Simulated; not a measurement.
Input and command of a calculation (plane waves; scalar-relativistic PAW potentials unless the input names others):

```yaml
crystal:
  lattice:
    - [3.0148366413, 0.0, 0.0]
    - [0.0, 3.0148366413, 0.0]
    - [0.0, 0.0, 3.0148366413]
  atoms:
    - { symbol: Al, position: [0.0, 0.0, 0.0] }
    - { symbol: Cu, position: [0.5, 0.5, 0.5] }
basis:
  ecutwfc: 500
kpoints:
  mp_grid: { grid: [14, 14, 14] }
hamiltonian:
  xc: r2scan
scf:
  occupations: { method: gaussian, width: 0.1 }
  mixing: { algorithm: anderson, beta: 0.001, ndim: 1 }
  max_iter: 80
output:
  forces: true
  eigenvalues: true
  stress: true
```

```bash
dft run input.yaml --threads 1 --pin off --max-ram 2560MiB --backend cpu --events-out ev --progress --plain --runs-dir out
```

Abridged log:
```
Basis set: ecut = 500 eV, 739 PW (Γ), exchange–correlation on 96×96×96 points (64 copies of the dense FFT grid, shifted against one another)
Bands: 15, of which v1, the nominal top of the filled ones, is band 11 counted from 1 (10 counted from 0)
Symmetry: 48 space group operations
k-points: 120 of 2744
SCF iter   1: F=—  HF=-7171.957985 eV  |F-HF|=—  |Δ(HF+E_count)|=         —  Δρ=2.66e-2  dr2=1.35e-1  dr2_τ=5.60e-3  ethr=1.77e-3  ⟨swp⟩=4.2  Hψ=8110  notcnv=0
SCF iter   2: F=—  HF=-7171.969788 eV  |F-HF|=—  |Δ(HF+E_count)|=   1.18e-2  Δρ=2.58e-2  dr2=1.31e-1  dr2_τ=1.36e-3  ethr=6.13e-4  ⟨swp⟩=1.9  Hψ=2927  notcnv=0  defer=3
SCF iter   3: F=—  HF=-7171.969672 eV  |F-HF|=—  |Δ(HF+E_count)|=   1.16e-4  Δρ=2.57e-2  dr2=1.31e-1  dr2_τ=1.22e-3  ethr=5.97e-4  ⟨swp⟩=1.0  Hψ=1787  notcnv=0  defer=3
SCF iter   4: F=—  HF=-7171.969545 eV  |F-HF|=—  |Δ(HF+E_count)|=   1.26e-4  Δρ=2.56e-2  dr2=1.30e-1  dr2_τ=1.21e-3  ethr=5.94e-4  ⟨swp⟩=1.0  Hψ=1787  notcnv=0  defer=3
SCF iter   5: F=—  HF=-7171.969417 eV  |F-HF|=—  |Δ(HF+E_count)|=   1.28e-4  Δρ=2.56e-2  dr2=1.29e-1  dr2_τ=1.21e-3  ethr=5.91e-4  ⟨swp⟩=1.0  Hψ=1787  notcnv=0  defer=3
SCF iter   6: F=—  HF=-7171.969290 eV  |F-HF|=—  |Δ(HF+E_count)|=   1.27e-4  Δρ=2.55e-2  dr2=1.29e-1  dr2_τ=1.20e-3  ethr=5.88e-4  ⟨swp⟩=1.0  Hψ=1787  notcnv=0  defer=3
SCF iter   7: F=—  HF=-7171.969165 eV  |F-HF|=—  |Δ(HF+E_count)|=   1.25e-4  Δρ=2.54e-2  dr2=1.28e-1  dr2_τ=1.19e-3  ethr=5.85e-4  ⟨swp⟩=1.0  Hψ=1787  notcnv=0  defer=3
SCF iter   8: F=—  HF=-7171.969041 eV  |F-HF|=—  |Δ(HF+E_count)|=   1.24e-4  Δρ=2.53e-2  dr2=1.27e-1  dr2_τ=1.19e-3  ethr=5.82e-4  ⟨swp⟩=1.0  Hψ=1787  notcnv=0  defer=3
   ...
SCF iter  30: F=-7171.862244 eV  HF=-7171.966517 eV  |F-HF|=1.04e-1  |Δ(HF+E_count)|=   1.06e-4  Δρ=2.37e-2  dr2=1.13e-1  dr2_τ=1.04e-3  ethr=5.17e-4  ⟨swp⟩=1.0  Hψ=2267  notcnv=0  defer=3
SCF iter  31: F=-7171.862749 eV  HF=-7171.966393 eV  |F-HF|=1.04e-1  |Δ(HF+E_count)|=   1.25e-4  Δρ=2.36e-2  dr2=1.13e-1  dr2_τ=1.04e-3  ethr=4.55e-6  ⟨swp⟩=1.3  Hψ=4242  notcnv=0
Mixer restart at iter 31: flushing history
iteration 31: the SCF's residuals had fallen too slowly under its mixing. It goes on by minimising its free energy, and can end on another state than longer mixing would; under `scf.algorithm: density_mixing` no SCF does so, but by `scf.convergence.dm_fallback`
SCF iter  32: F=—  HF=-7171.947996 eV  |F-HF|=—  |Δ(HF+E_count)|=   1.84e-2  Δρ=8.32e-3  dr2=1.39e-2  dr2_τ=5.73e-5  ethr=4.55e-6  ⟨swp⟩=2.4  Hψ=13927  notcnv=0
SCF iter  33: F=—  HF=-7171.946608 eV  |F-HF|=—  |Δ(HF+E_count)|=   1.39e-3  Δρ=4.14e-3  dr2=2.77e-3  dr2_τ=1.28e-5  ethr=4.55e-6  ⟨swp⟩=3.1  Hψ=9169  notcnv=0
SCF iter  34: F=—  HF=-7171.945961 eV  |F-HF|=—  |Δ(HF+E_count)|=   6.48e-4  Δρ=5.17e-4  dr2=8.03e-5  dr2_τ=5.51e-7  ethr=4.55e-6  ⟨swp⟩=2.8  Hψ=9174  notcnv=0
SCF iter  35: F=—  HF=-7171.945944 eV  |F-HF|=—  |Δ(HF+E_count)|=   1.63e-5  Δρ=2.82e-5  dr2=2.34e-7  dr2_τ=2.17e-8  ethr=3.65e-7  ⟨swp⟩=2.1  Hψ=6595  notcnv=0
SCF iter  36: F=-7171.945944 eV  HF=-7171.945944 eV  |F-HF|=1.51e-9  |Δ(HF+E_count)|=   2.16e-7  Δρ=3.23e-6  dr2=2.21e-9  dr2_τ=3.29e-11  ethr=4.55e-10  ⟨swp⟩=2.6  Hψ=6223  notcnv=0
SCF iter  37: F=-7171.945944 eV  HF=-7171.945944 eV  |F-HF|=1.51e-9  |Δ(HF+E_count)|=  3.64e-12  Δρ=3.22e-6  dr2=2.20e-9  dr2_τ=3.29e-11  ethr=1.00e-11  ⟨swp⟩=2.0  Hψ=6047  notcnv=0
SCF 1 converged in 37 iterations: F = -7171.945944 eV  dr2 = 2.20e-9
SCF converged after 37 iterations
Free energy (F): -7171.945944 eV
Harris-Foulkes:  -7171.945944 eV  (|F-HF|=1.51e-9)
Internal energy: -7171.943095 eV  (E = F + TS)
E sigma→0 (E₀):  -7171.944520 eV
Entropy (-TS):   -0.002849 eV (-1.425 meV/atom)
Fermi energy:    12.727390 eV
--- Forces (eV/Å), atoms counted from 1 ---
  atom   1  Al     0.00000000     0.00000000     0.00000000
  atom   2  Cu     0.00000000     0.00000000     0.00000000
--- Stress (GPa, compression-positive) ---
       -6.763229       0.000000       0.000000
        0.000000      -6.763229       0.000000
        0.000000       0.000000      -6.763229
  P = ⅓ Tr σ = -6.7632 GPa (-67.632 kbar)
```

One setting here is unusual or wrong in general: mixing far too weak (scf.mixing: not typed → {"algorithm": "anderson", "beta": 0.001, "ndim": 1}). For this cell it did little harm to the result: the run converged in 37 SCF iterations (reference: 8) with an energy at zero smearing within 0.01 meV/atom of the reference's, pressure -6.76 GPa, largest force 0.000 eV/Å, no gap on the mesh. A reference run from the same start on usual settings converged with pressure -6.76 GPa, largest force 0.000 eV/Å, no gap on the mesh.

It took 43 s on 1 thread of Intel(R) Xeon(R) Platinum 8259CL CPU @ 2.50GHz (Skylake/Cascade Lake) (shared host), peak memory 0.54 GiB.